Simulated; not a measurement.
# MoPt (P-6m2): reference runs

Reference runs on MoPt: the cell as given and a disturbed copy.

Everything below comes from runs of the program. Logs are shortened: lines on timing, memory, paths and dates and some standing lists are left out, and cuts for length are marked.

### Step 1. The structure

It takes space group P-6m2 (No. 187, hexagonal). The conventional cell has a = 2.821 Å, b = 2.821 Å, c = 4.527 Å, α = 90.00°, β = 90.00°, γ = 120.00°. Pt (site symmetry -6m2) is surrounded by 6 Mo at 2.79 Å and 6 Pt at 2.82 Å. Mo (site symmetry -6m2) is surrounded by 6 Pt at 2.79 Å and 6 Mo at 2.82 Å.

The cell comes from a database or a generator and needn't be the stable form of this composition.

### Step 2. Single point, PBE

Input file input.yaml:

```yaml
crystal:
  lattice:
    - [2.8214747274, 0.0, 0.0]
    - [-1.4107373637, 2.44346879, 0.0]
    - [0.0, 0.0, 4.527088]
  atoms:
    - { symbol: Pt, position: [0.3333333333, 0.6666666667, 0.5] }
    - { symbol: Mo, position: [0.6666666667, 0.3333333333, 0.0] }
kpoints:
  mp_grid: { grid: [11, 11, 6] }
scf:
  occupations: { method: fermi_dirac, width: 0.05 }
hamiltonian:
  xc: pbe
  pseudopotentials: { kind: all_electron, lapw: { basis_error: 0.001 } }
output:
  forces: true
  stress: true
  eigenvalues: true
  populations: true
```

Potentials or basis: all-electron LAPW, scalar-relativistic.

Started as:

```sh
dft run input.yaml --threads 1 --pin off --max-ram 3072MiB --backend cpu --events-out ev --progress --plain --runs-dir out
```

Standard output:

```text
Warning: RAYON_NUM_THREADS=1 ignored (pool sized by the plan → 1); use --threads N
Pt: projections on atomic orbitals take those of the free atom 1s2 2s2 2p6 3s2 3p6 3d10 4s2 4p6 4d10 4f14 5s2 5p6 5d9 6s1, of charge +0.00 (hamiltonian.pseudopotentials.projection_atoms)
Mo: projections on atomic orbitals take those of the free atom 1s2 2s2 2p6 3s2 3p6 3d10 4s2 4p6 4d5 5s1, of charge +0.00 (hamiltonian.pseudopotentials.projection_atoms)
LAPW: plane waves up to 8.253 Å⁻¹, error target 1.0e-3 eV per atom; small_component_spin mean_spin; Mo in spheres of 1.378 Å, 30 of its electrons in bands, Dirac shells []; Pt in spheres of 1.411 Å, 42 of its electrons in bands, Dirac shells [] (how accurate: hamiltonian.pseudopotentials.lapw.basis_error, Limitations)
Engine: dft, aarch64-unknown-linux-gnu
Pseudopotentials: kind: all_electron
Pseudopotential: Pt, LAPW, valence charge 42, lapw/all_electron/scalar/gaussian/Pt, Koelling and Harmon's equation, gaussian nucleus
Pseudopotential: Mo, LAPW, valence charge 30, lapw/all_electron/scalar/gaussian/Mo, Koelling and Harmon's equation, gaussian nucleus
Functional definition: PBE
  parameter kappa = 0.804
  parameter beta = 0.06672455060314922
  exchange = pbe_x(kappa = kappa, mu = beta*pi^2/3)
  correlation = pbe_c(beta = beta)
Crystal: 2 atoms, lattice volume = 31.211 Å³
Basis set: ecut = 259.5162791173359 eV, 311 PW (Γ), exchange–correlation at level 2
Bands: 44, of which v1, the nominal top of the filled ones, is band 36 counted from 1 (35 counted from 0)
Symmetry: 12 space group operations
Space group: P-6m2 (ITA 187), of the structure as read, at distance tolerance 3.1e-5 Å
k-points: 64 of 726 (time reversal used)
Non-local potential: Pt, projectors of the file, none
Non-local potential: Mo, projectors of the file, none
Initial density: superposition of atomic densities (chi_scale 0.1, normalization cell, long waves kept (reshape's long-wave potential 0.00 eV rms))
Initial wavefunctions: plane waves of lowest kinetic energy (no species holds an atomic orbital)
Functional: x = pbe(κ = 0.804, μ = 0.2195149727645171), c = pbe(β = 0.06672455060314922)
iter 1 solved again at ethr=2.49e-3 eV; its pass at ethr=1.00e-1 eV (dr2=1.79e0 eV) is discarded
SCF iter   1: F=—  HF=-611136.784881 eV  |F-HF|=—  |Δ(HF+E_count)|=         —  Δρ=5.37e-2  dr2=1.79e0  ethr=2.49e-3  ⟨swp⟩=2.0  Hψ=17063  notcnv=0
preconditioner: auto → Kerker (q_TF=auto, 3.136 Å⁻¹)  [metal: Δε(μ)=0.053 eV  Ē_g=10.884 eV  σ=0.050 eV  W_gap=0.25  n_scr=22 (ndim 8)  ℏωp=26.6 eV  f_vac=0.000  D(μ)=1.69/eV (n_scr^D=22)]
SCF iter   2: F=—  HF=-611136.167068 eV  |F-HF|=—  |Δ(HF+E_count)|=   6.18e-1  Δρ=4.54e-2  dr2=1.46e0  ethr=2.49e-3  ⟨swp⟩=2.2  Hψ=8049  notcnv=0
SCF iter   3: F=—  HF=-611135.567099 eV  |F-HF|=—  |Δ(HF+E_count)|=   6.00e-1  Δρ=1.95e-2  dr2=2.57e-1  ethr=2.02e-3  ⟨swp⟩=2.0  Hψ=7940  notcnv=0
SCF iter   4: F=—  HF=-611135.519128 eV  |F-HF|=—  |Δ(HF+E_count)|=         —  Δρ=1.13e-2  dr2=5.63e-2  ethr=3.58e-4  ⟨swp⟩=2.0  Hψ=8246  notcnv=0
the basis was enlarged: its passes take 511.5 KiB over the memory plan, 1 of 1 planned eigensolver slots
SCF iter   5: F=—  HF=-611135.510961 eV  |F-HF|=—  |Δ(HF+E_count)|=   8.17e-3  Δρ=4.64e-3  dr2=1.23e-2  ethr=7.82e-5  ⟨swp⟩=2.0  Hψ=8273  notcnv=0
SCF iter   6: F=—  HF=-611135.509547 eV  |F-HF|=—  |Δ(HF+E_count)|=   1.41e-3  Δρ=1.76e-3  dr2=1.66e-3  ethr=1.70e-5  ⟨swp⟩=2.0  Hψ=8274  notcnv=0
SCF iter   7: F=—  HF=-611135.509411 eV  |F-HF|=—  |Δ(HF+E_count)|=   1.36e-4  Δρ=8.24e-4  dr2=5.08e-4  ethr=2.30e-6  ⟨swp⟩=2.0  Hψ=8229  notcnv=0
SCF iter   8: F=—  HF=-611135.509350 eV  |F-HF|=—  |Δ(HF+E_count)|=   6.17e-5  Δρ=3.67e-4  dr2=1.04e-4  ethr=7.06e-7  ⟨swp⟩=2.0  Hψ=8227  notcnv=0
SCF iter   9: F=—  HF=-611135.509335 eV  |F-HF|=—  |Δ(HF+E_count)|=   1.47e-5  Δρ=1.33e-4  dr2=1.11e-5  ethr=1.44e-7  ⟨swp⟩=2.0  Hψ=8227  notcnv=0
SCF iter  10: F=—  HF=-611135.509335 eV  |F-HF|=—  |Δ(HF+E_count)|=   1.76e-7  Δρ=5.87e-5  dr2=3.93e-6  ethr=1.54e-8  ⟨swp⟩=2.0  Hψ=8227  notcnv=0
iter 11 solved again at ethr=3.30e-10 eV; its pass at ethr=5.45e-9 eV (dr2=2.38e-7 eV) is discarded
SCF iter  11: F=—  HF=-611135.509334 eV  |F-HF|=—  |Δ(HF+E_count)|=   6.86e-7  Δρ=1.90e-5  dr2=2.38e-7  ethr=3.30e-10  ⟨swp⟩=2.0  Hψ=13958  notcnv=0
SCF iter  12: F=-611135.509334 eV  HF=-611135.509334 eV  |F-HF|=7.10e-9  |Δ(HF+E_count)|=   3.21e-8  Δρ=1.16e-5  dr2=3.03e-8  ethr=3.30e-10  ⟨swp⟩=2.0  Hψ=8227  notcnv=0
SCF 1 converged in 12 iterations: F = -611135.509334 eV  dr2 = 3.03e-8
SCF converged after 12 iterations
Free energy (F): -611135.509334 eV
Harris-Foulkes:  -611135.509334 eV  (|F-HF|=7.10e-9)
Internal energy: -611135.498458 eV  (E = F + TS)
E sigma→0 (E₀):  -611135.503896 eV
Entropy (-TS):   -0.010876 eV (-5.438 meV/atom)
Fermi energy:    25.796954 eV
--- Per-component energies (eV) ---
  E_band       = -7466.246235
  E_kinetic    = 683066.391139
  E_xc         = -13064.695656
  E_electrostatic = -1281137.193941  (all electrons and nuclei)
  E_smearing   = -0.010876  (= −TS)
  E_closure    = 0.000000  (closes the sum)
  E_atoms      = -611118.141056  (free atoms, spherical and without spin; not in F)
  Σ components = -611135.509334   (vs F -611135.509334, Δ=0.00e0)
  Basis errors (estimates in eV, not in F): energy 2.0e-4 per atom: plane waves 1.6e-4 (8.1e-5 summed), levels above the bands 6.4e-119, relativity 6.9e-8, radial functions 4.0e-5, core shells 1.2e-7; eigenvalues (radial functions only) 3.4e-6; not estimated: angular momenta, meshes, grids; target (lapw.basis_error) 1.0e-3; muffin-tin radii Mo 1.378 Å, Pt 1.411 Å
--- Forces (eV/Å), atoms counted from 1 ---
  atom   1  Pt     0.00000000     0.00000000     0.00000000
  atom   2  Mo     0.00000000    -0.00000000     0.00000000
  max |Σ_I F_I| component: 3.70e-17 eV/Å
--- Stress (GPa, compression-positive) ---
       -2.250108       0.000000       0.000000
        0.000000      -2.250108       0.000000
        0.000000       0.000000      -1.081453
  P = ⅓ Tr σ = -1.8606 GPa (-18.606 kbar)
--- Band table (eV; the first three rows and the last of 64) ---
  k-point 0: bands = ["-350.1685", "-350.1463", "-350.1463", "-278.0343", "-277.9827", "-277.9827", "-277.8924", "-277.8924", "-192.0455", "-192.0455", "-192.0376", "-192.0216", "-192.0216", "-73.1628", "-41.7631", "-41.7398", "-41.7398", "-41.6820", "-41.6820", "-41.6154", "-41.6125", "-35.3765", "-27.4975", "-27.1612", "-27.1612", "-9.5434", "-8.8363", "-8.8363", "16.5769", "19.4674", "22.0493", "22.0493", "23.3408", "23.4354", "23.4354", "25.0945", "25.0945", "26.0902", "27.8774", "27.8774", "34.1359", "39.1794", "41.2826", "42.3321"]
  k-point 1: bands = ["-350.1685", "-350.1463", "-350.1463", "-278.0343", "-277.9827", "-277.9827", "-277.8924", "-277.8924", "-192.0455", "-192.0455", "-192.0376", "-192.0216", "-192.0216", "-73.1628", "-41.7631", "-41.7398", "-41.7398", "-41.6820", "-41.6820", "-41.6154", "-41.6125", "-35.3771", "-27.4955", "-27.1612", "-27.1612", "-9.5514", "-8.8364", "-8.8364", "16.8192", "19.5754", "22.0062", "22.0062", "23.1180", "23.3712", "23.3712", "25.2590", "25.2590", "25.2854", "27.8885", "27.8885", "35.3477", "38.7756", "41.2895", "42.5668"]
  k-point 2: bands = ["-350.1685", "-350.1463", "-350.1463", "-278.0343", "-277.9827", "-277.9827", "-277.8924", "-277.8924", "-192.0455", "-192.0455", "-192.0376", "-192.0216", "-192.0216", "-73.1628", "-41.7631", "-41.7398", "-41.7398", "-41.6820", "-41.6820", "-41.6154", "-41.6125", "-35.3784", "-27.4914", "-27.1612", "-27.1612", "-9.5674", "-8.8367", "-8.8367", "17.3931", "19.8945", "21.9379", "21.9379", "22.3585", "23.2248", "23.2248", "24.1134", "25.6392", "25.6392", "27.8520", "27.8520", "37.6914", "38.6866", "40.3253", "43.4792"]
  k-point 63: bands = ["-350.1685", "-350.1463", "-350.1463", "-278.0343", "-277.9827", "-277.9827", "-277.8924", "-277.8924", "-192.0455", "-192.0455", "-192.0376", "-192.0216", "-192.0216", "-73.1439", "-41.7624", "-41.7407", "-41.7405", "-41.6816", "-41.6815", "-41.6153", "-41.6137", "-35.2067", "-27.4531", "-27.3971", "-27.3399", "-9.6319", "-9.4382", "-9.3810", "20.4519", "20.5617", "21.1399", "21.3655", "22.0338", "23.9148", "24.6910", "25.4000", "26.0607", "27.9762", "31.4642", "33.2145", "33.6545", "35.3933", "36.3565", "37.3355"]
--- Löwdin populations: 2 sites ---
  site symbol       q [e]
     0     Pt     77.7209
     1     Mo     42.0577
  spilling = 0.001845 (of n_electrons = 120.000000)
```

It took 98 s on 1 thread of Arm Neoverse N1, shared host; peak memory 0.4 GiB.

Results:

```
Free energy            : -611135.5093 eV
Pressure               : -1.9 GPa
Band gap on the k mesh : none (metal or under the smearing width)
```

Stress tensor (GPa, compression positive):
```
-2.25  0.00  0.00
 0.00 -2.25  0.00
 0.00  0.00 -1.08
```

### Step 3. Single point, PBE (atoms moved at random, drawn with an rms of 0.05 Å)

Edit input.yaml of step 2 so:

```diff
@@ -6,4 +6,4 @@
   atoms:
-    - { symbol: Pt, position: [0.3333333333, 0.6666666667, 0.5] }
-    - { symbol: Mo, position: [0.6666666667, 0.3333333333, 0.0] }
+    - { symbol: Pt, position: [0.340468, 0.670303, 0.503502] }
+    - { symbol: Mo, position: [0.677421, 0.331004, 0.01314] }
 kpoints:
```

Potentials or basis: all-electron LAPW, scalar-relativistic.

Started as:

```sh
dft run input.yaml --threads 1 --pin off --max-ram 3072MiB --backend cpu --events-out ev --progress --plain --runs-dir out
```

Wall time 8.9 min (1 thread of Arm Neoverse N1, shared host); peak memory 1.2 GiB.

It converged, with:

| Property | Result |
| --- | --- |
| Free energy | -611135.4984 eV |
| Pressure | -1.6 GPa |
| Largest force | 0.449 eV/Å |
| Band gap on the k mesh | none (metal or under the smearing width) |

Forces on the atoms (eV/Å):
```
Pt   0.093 -0.072  0.434
Mo  -0.093  0.072 -0.434
```

Stress tensor (GPa, compression positive):
```
-2.28  0.25  0.10
 0.25 -1.88 -0.08
 0.10 -0.08 -0.60
```

Levels at points of the mesh, in eV from the Fermi level:
```csv
k point,band 33,band 34,band 35,band 36,band 37,band 38,band 39,band 40
"(0.00, 0.00, 0.00)",-2.46,-2.41,-2.34,-0.70,-0.69,0.30,2.04,2.13
"(0.00, 0.00, -0.50)",-3.89,-2.67,-2.65,-2.05,0.05,0.09,1.98,2.02
```

Spin-orbit coupling is left out, which matters for the levels of Pt.
